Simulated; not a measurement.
# Straining CaGaSi

Computed with DFT PBE, scalar-relativistic, plane waves, PAW. (420 eV cutoff, 12×12×10 k-mesh, Gaussian smearing of 0.10 eV, no spin polarisation)

Reference structure (relaxed):

```xyz
3
Lattice="4.1493 0.0000 0.0000 -2.0746 3.5934 0.0000 0.0000 0.0000 4.3648" Properties=species:S:1:pos:R:3 pbc="T T T"
Ca    2.0746    1.1978    0.0000
Ga    0.0000    0.0000    2.1824
Si    0.0000    2.3956    2.1824
```

Deformation: c alone is stretched, the rest of the cell is held and the atoms relax, all within the symmetry that the strain leaves. Energies are extrapolated to zero smearing. Stress is positive in compression, on the Cartesian axes of the cell above.

| strain (%) | ΔE (meV/atom) | a (Å) | b (Å) | c (Å) | σxx (GPa) | σyy (GPa) | σzz (GPa) |
| --- | --- | --- | --- | --- | --- | --- | --- |
| -4.5 | 12.0 | 4.149 | 4.149 | 4.168 | 0.98 | 0.98 | 4.07 |
| -3.0 | 5.3 | 4.149 | 4.149 | 4.234 | 0.63 | 0.63 | 2.62 |
| -1.5 | 1.3 | 4.149 | 4.149 | 4.299 | 0.30 | 0.30 | 1.28 |
| +0.0 | 0.0 | 4.149 | 4.149 | 4.365 | 0.02 | 0.02 | 0.02 |
| +1.5 | 1.2 | 4.149 | 4.149 | 4.430 | -0.25 | -0.25 | -1.12 |
| +3.0 | 4.6 | 4.149 | 4.149 | 4.496 | -0.52 | -0.52 | -2.12 |
| +4.5 | 9.8 | 4.149 | 4.149 | 4.561 | -0.77 | -0.77 | -3.03 |

Run times: 7 of the runs behind this (PBE single point; inputs of 3 atoms) took 9.4 to 21 s of wall time each (median 20 s), on one thread (processor not recorded). The program was a development build.
